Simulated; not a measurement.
# TaSe2 (P6_3/mmc): a series of runs, part 2 of 2

Earlier steps stand in the parts before.

### Step 3. Relaxation of cell and atoms, PBEsol, target pressure 2 GPa, at which the enthalpy is minimised

input.yaml reads:

```yaml
crystal:
  lattice:
    - [3.43, 0.0, 0.0]
    - [-1.715, 2.970467135, 0.0]
    - [0.0, 0.0, 12.71]
  atoms:
    - { symbol: Ta, position: [0.0, 0.0, 0.75] }
    - { symbol: Ta, position: [0.0, 0.0, 0.25] }
    - { symbol: Se, position: [0.6666666667, 0.3333333333, 0.882] }
    - { symbol: Se, position: [0.3333333333, 0.6666666667, 0.382] }
    - { symbol: Se, position: [0.6666666667, 0.3333333333, 0.618] }
    - { symbol: Se, position: [0.3333333333, 0.6666666667, 0.118] }
hamiltonian:
  xc: pbesol
  pseudopotentials: { kind: paw }
kpoints:
  mp_grid: { grid: [7, 7, 2] }
scf:
  occupations: { method: fermi_dirac, width: 0.05 }
output:
  forces: true
  stress: true
  eigenvalues: true
relax:
  f_tol: 0.01
  max_steps: 40
  cell: { stress_tol: 0.05, p_target: 2.0 }
```

Potentials or basis: built-in PAW.

Started as:

```console
> dft run input.yaml --threads 2 --pin off --max-ram 5632MiB --backend cpu --events-out ev --progress --plain --runs-dir out
```

Run time: 20 s. Hardware: 2 threads of Intel Xeon Platinum 8488C (Sapphire Rapids), shared host; peak memory 0.54 GiB.

It converged, with:

```
Free energy                                            : -41314.8345 eV
Relaxed volume                                         : 20.15 Å³/atom
Relaxed cell                                           : a = 3.395 Å, b = 3.395 Å, c = 12.113 Å, α = 90.00°, β = 90.00°, γ = 120.00°
Space group after relaxing (to 0.05 Å)                 : P6_3/mmc (No. 194)
Energy change on relaxing (the enthalpy is what falls) : +5.6 meV/atom
Ionic steps                                            : 7
Pressure after relaxing                                : 2.0 GPa
Band gap on the k mesh                                 : none (metal or under the smearing width)
```

Step by step:
| step | energy change (eV) | largest force (eV/Å) | volume (Å³) |
| --- | --- | --- | --- |
| 1 | 0.0000 | 0.1665 | 129.50 |
| 2 | 0.0096 | 0.0724 | 123.77 |
| 3 | 0.0237 | 0.1459 | 122.13 |
| 4 | 0.0513 | 0.0383 | 119.58 |
| 5 | 0.0339 | 0.0156 | 120.76 |
| 6 | 0.0323 | 0.0008 | 120.89 |
| 7 | 0.0336 | 0.0010 | 120.89 |

Final structure:
```cif
data_structure
_symmetry_space_group_name_H-M 'P 1'
_symmetry_Int_Tables_number 1
_cell_length_a 3.3947
_cell_length_b 3.3947
_cell_length_c 12.1129
_cell_angle_alpha 90.000
_cell_angle_beta 90.000
_cell_angle_gamma 120.000
_cell_volume 120.89
loop_
_atom_site_label
_atom_site_type_symbol
_atom_site_fract_x
_atom_site_fract_y
_atom_site_fract_z
_atom_site_occupancy
Ta1 Ta 0.00000 0.00000 0.75000 1
Ta2 Ta 0.00000 0.00000 0.25000 1
Se1 Se 0.66667 0.33333 0.88788 1
Se2 Se 0.33333 0.66667 0.38788 1
Se3 Se 0.66667 0.33333 0.61212 1
Se4 Se 0.33333 0.66667 0.11212 1
```

Levels at points of the mesh, in eV from the Fermi level:
| k point | band 41 | band 42 | band 43 | band 44 | band 45 | band 46 | band 47 | band 48 | band 49 | band 50 |
| --- | --- | --- | --- | --- | --- | --- | --- | --- | --- | --- |
| (0.00, 0.00, 0.00) | -0.90 | -0.81 | -0.81 | 0.15 | 0.35 | 1.46 | 3.06 | 3.06 | 3.22 | 3.22 |
| (0.00, 0.00, -0.50) | -0.85 | -0.85 | -0.85 | -0.85 | 1.24 | 1.24 | 3.11 | 3.11 | 3.11 | 3.11 |

Caveat: the plane-wave basis is chosen anew once the cell has moved, so the energies of steps on either side of that aren't comparable; this functional lacks dispersion, which binds the layers, so the pressure and a relaxed spacing across them are unreliable; the PAW data sets come from PBE, with cores solved anew for the run's functional, which leaves a small shift of forces and pressure.

### Step 4. Relaxation of cell and atoms, PBEsol, target pressure 5 GPa, at which the enthalpy is minimised

input.yaml, as its differences from that of step 3:

```diff
@@ -26,2 +26,2 @@
   max_steps: 40
-  cell: { stress_tol: 0.05, p_target: 2.0 }
+  cell: { stress_tol: 0.05, p_target: 5.0 }
```

Potentials or basis: built-in PAW.

Started as:

```console
> dft run input.yaml --threads 2 --pin off --max-ram 5632MiB --backend cpu --events-out ev --progress --plain --runs-dir out
```

What it wrote:

```text
Warning: RAYON_NUM_THREADS=2 ignored (pool sized by the plan → 2); use --threads N
Engine: dft, x86_64-unknown-linux-gnu
Pseudopotentials: kind: paw
Pseudopotential: Ta, paw, valence charge 13, recommended cutoff 420 eV (normal), Ta.paw
Pseudopotential: Se, paw, valence charge 16, recommended cutoff 420 eV (normal), Se.paw
Functional definition: PBEsol
  exchange = pbesol_x
  correlation = pbesol_c
[... 146 lines left out ...]
  k-point 15: bands = ["-54.3793", "-54.3793", "-34.0319", "-34.0319", "-34.0309", "-34.0309", "-34.0298", "-34.0298", "-34.0284", "-34.0284", "-34.0224", "-34.0224", "-34.0206", "-34.0206", "-34.0203", "-34.0203", "-34.0200", "-34.0200", "-34.0194", "-34.0194", "-34.0190", "-34.0190", "-21.0670", "-21.0670", "-20.9864", "-20.9864", "-20.8884", "-20.8884", "0.7369", "0.7369", "1.0119", "1.0119", "8.0346", "8.0346", "8.1575", "8.1575", "9.3386", "9.3386", "9.9442", "9.9442", "10.3722", "10.3722", "11.5237", "11.5237", "13.9150", "13.9150", "16.0556", "16.0556", "16.8476", "16.8476", "18.0256", "18.0256", "18.7271", "18.7271"]
--- Relaxed structure (6 steps of the walk, 6 accepted, 1 SCFs on fresh bases) ---
  F+E_penalty+E_count = -41314.71994338 eV   max|allowed force component| = 3.268e-4 eV/Å   (the final SCF, on the basis selected at the relaxed cell)
  cell:  # Å, volume = 115.4601 Å³
    - [3.3598912146030764, 4.177589390294754e-33, 5.791315503125368e-18]
    - [-1.6799456073015382, 2.9097511457984164, -2.8956577515626847e-18]
    - [2.1459947534834796e-17, -3.709406910494083e-33, 11.810026723057323]
  atoms:
    - { symbol: Ta, position: [-6.933347799794049e-33, -3.695647918031265e-33, 0.7500000000000001] }
    - { symbol: Ta, position: [7.318533788671496e-33, 3.825319774804293e-33, 0.25] }
    - { symbol: Se, position: [0.6666666666666666, 0.3333333333333333, 0.8918348245723225] }
    - { symbol: Se, position: [0.3333333333333333, 0.6666666666666666, 0.3918348245723224] }
    - { symbol: Se, position: [0.6666666666666666, 0.3333333333333333, 0.6081651754276778] }
    - { symbol: Se, position: [0.3333333333333333, 0.6666666666666666, 0.10816517542767767] }
```

Run time: 16 s. Hardware: 2 threads of Intel Xeon Platinum 8488C (Sapphire Rapids), shared host; peak memory 0.55 GiB.

Results:

| Property | Result |
| --- | --- |
| Free energy | -41314.7199 eV |
| Relaxed volume | 19.24 Å³/atom |
| Relaxed cell | a = 3.360 Å, b = 3.360 Å, c = 11.810 Å, α = 90.00°, β = 90.00°, γ = 120.00° |
| Space group after relaxing (to 0.05 Å) | P6_3/mmc (No. 194) |
| Energy change on relaxing (the enthalpy is what falls) | +24.7 meV/atom |
| Ionic steps | 7 |
| Pressure after relaxing | 5.0 GPa |
| Band gap on the k mesh | none (metal or under the smearing width) |

The path:
```csv
step,energy change (eV),largest force (eV/Å),volume (Å³)
1,0.0000,0.1665,129.50
2,0.4198,0.2996,111.74
3,0.1370,0.0509,115.85
4,0.1666,0.0582,114.84
5,0.1474,0.0197,115.42
6,0.1461,0.0000,115.46
7,0.1481,0.0003,115.46
```

Final structure:
```cif
data_structure
_symmetry_space_group_name_H-M 'P 1'
_symmetry_Int_Tables_number 1
_cell_length_a 3.3599
_cell_length_b 3.3599
_cell_length_c 11.8100
_cell_angle_alpha 90.000
_cell_angle_beta 90.000
_cell_angle_gamma 120.000
_cell_volume 115.46
loop_
_atom_site_label
_atom_site_type_symbol
_atom_site_fract_x
_atom_site_fract_y
_atom_site_fract_z
_atom_site_occupancy
Ta1 Ta 0.00000 0.00000 0.75000 1
Ta2 Ta 0.00000 0.00000 0.25000 1
Se1 Se 0.66667 0.33333 0.89183 1
Se2 Se 0.33333 0.66667 0.39183 1
Se3 Se 0.66667 0.33333 0.60817 1
Se4 Se 0.33333 0.66667 0.10817 1
```

Caveat: the plane-wave basis is chosen anew once the cell has moved, so the energies of steps on either side of that aren't comparable; this functional lacks dispersion, which binds the layers, so the pressure and a relaxed spacing across them are unreliable; the PAW data sets come from PBE, with cores solved anew for the run's functional, which leaves a small shift of forces and pressure. Spin-orbit coupling is left out, which matters for the levels of Ta.

### Step 5. Relaxation of cell and atoms, PBEsol, target pressure 10 GPa, at which the enthalpy is minimised

input.yaml, as its differences from that of step 4:

```diff
@@ -26,2 +26,2 @@
   max_steps: 40
-  cell: { stress_tol: 0.05, p_target: 5.0 }
+  cell: { stress_tol: 0.05, p_target: 10.0 }
```

Started as:

```console
> dft run input.yaml --threads 2 --pin off --max-ram 5632MiB --backend cpu --events-out ev --progress --plain --runs-dir out
```

It took 16 s on 2 threads of Intel Xeon Platinum 8488C (Sapphire Rapids), shared host; peak memory 0.55 GiB.

It converged, with:

```yaml
Free_energy: -41314.4451 eV
Relaxed_volume: 18.24 Å³/atom
Relaxed_cell: a = 3.309 Å, b = 3.309 Å, c = 11.541 Å, α = 90.00°, β = 90.00°, γ = 120.00°
Space_group_after_relaxing_to_0.05_Å: P6_3/mmc (No. 194)
Energy_change_on_relaxing_the_enthalpy_is_what_falls: +70.5 meV/atom
Ionic_steps: 7
Pressure_after_relaxing: 10.0 GPa
Band_gap_on_the_k_mesh: none (metal or under the smearing width)
```

Forces in eV/Å, atoms in the order of the input:
```
Ta   0.000  0.000  0.000
Ta   0.000  0.000  0.000
Se   0.000  0.000  0.003
Se   0.000  0.000  0.003
Se   0.000  0.000 -0.003
Se   0.000  0.000 -0.003
```

Step by step:
```tsv
step	energy change (eV)	largest force (eV/Å)	volume (Å³)
1	0.0000	0.1665	129.50
2	0.4764	0.8328	112.02
3	0.4799	0.0360	108.53
4	0.3933	0.0150	109.88
5	0.4216	0.0219	109.42
6	0.4202	0.0022	109.44
7	0.4229	0.0026	109.44
```

Final structure:
```yaml
crystal:
  lattice:
    - [3.30895, 0.00000, 0.00000]
    - [-1.65447, 2.86563, 0.00000]
    - [0.00000, 0.00000, 11.54133]
  atoms:
    - { symbol: Ta, position: [0.00000, 0.00000, 0.75000] }
    - { symbol: Ta, position: [0.00000, 0.00000, 0.25000] }
    - { symbol: Se, position: [0.66667, 0.33333, 0.89577] }
    - { symbol: Se, position: [0.33333, 0.66667, 0.39577] }
    - { symbol: Se, position: [0.66667, 0.33333, 0.60423] }
    - { symbol: Se, position: [0.33333, 0.66667, 0.10423] }
```

Levels at points of the mesh, in eV from the Fermi level:
```csv
k point,band 42,band 43,band 44,band 45,band 46,band 47
"(0.00, 0.00, 0.00)",-0.66,-0.66,-0.09,0.87,1.67,3.04
"(0.00, 0.00, -0.50)",-0.74,-0.74,-0.74,1.48,1.48,3.06
```

Caveat: the volume moved by over 15 %; the plane-wave basis is chosen anew once the cell has moved, so the energies of steps on either side of that aren't comparable; this functional lacks dispersion, which binds the layers, so the pressure and a relaxed spacing across them are unreliable; the PAW data sets come from PBE, with cores solved anew for the run's functional, which leaves a small shift of forces and pressure.

### Step 6. The runs side by side

```csv
cell,target pressure (GPa),gap on the mesh (eV),pressure (GPa)
relaxed,-,none,0.0
relaxed to 2 GPa,2,none,2.0
relaxed to 5 GPa,5,none,5.0
relaxed to 10 GPa,10,none,10.0
```

Alike in all rows: task relaxation of cell and atoms; level PBEsol; potentials or basis built-in PAW; no spin polarisation; k mesh 7 × 7 × 2; cutoff (eV) 420; smearing fermi-dirac 0.05 eV.

Caveats: the plane-wave basis is chosen anew once the cell has moved, so the energies of steps on either side of that aren't comparable; this functional lacks dispersion, which binds the layers, so the pressure and a relaxed spacing across them are unreliable; the PAW data sets come from PBE, with cores solved anew for the run's functional, which leaves a small shift of forces and pressure; the volume moved by over 15 % (some runs).

Absolute energies hang on the potentials; compare differences alone.
